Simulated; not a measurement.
Structures of MoPt₂: which is lowest?

Plane-wave DFT with scalar-relativistic PAW potentials, cutoff 420 eV, Γ-centred meshes chosen by cell and gap, Gaussian smearing with energies taken to zero width. Every cell was relaxed (cell and atoms) in a run of its own, within the symmetry of its start. Functional: PBE.

Relaxed structures (starts from databases or built by putting these elements on another compound's sites):
A. Immm, 3 atoms in the computed cell, a = 2.779 Å, b = 3.974 Å, c = 8.360 Å; sites (symmetry × multiplicity) Mo mmm × 2, Pt mm2 × 4; start: database
B. P4/nmm, 6 atoms in the computed cell, a = 3.848 Å, c = 6.634 Å; sites (symmetry × multiplicity) Mo 4mm × 2, Pt -4m2 × 2 + 4mm × 2; start: built

Task: Rank them by energy. Could pressure change the order?

Result:
| structure | group | E − E(lowest) (meV/atom) | V (Å³/atom) | gap on mesh (eV) |
| --- | --- | --- | --- | --- |
| A | Immm | 0.0 | 15.39 | 0.00 |
| B | P4/nmm | 323 | 16.37 | 0.00 |

A is lowest, 323 meV/atom under B. The lowest is also the densest of these, so pressure wouldn't bring one of the others in at first order. Other structures may lie lower than all of these, and vibrations aren't counted.

Spin-orbit coupling is left out, which matters for the bands of heavy elements.

Timing: of two timed runs behind this (PBE cell relaxation; inputs of 3 to 6 atoms), the shorter took 2.2 min of wall time and the longer 6 min, on one thread of Arm Neoverse V1. Launch command: `dft run input.yaml --threads 1 --pin off --max-ram 2560MiB --backend cpu --events-out ev --progress --plain --runs-dir out`. The hosts were shared, so the times are rough. The program was a development build.
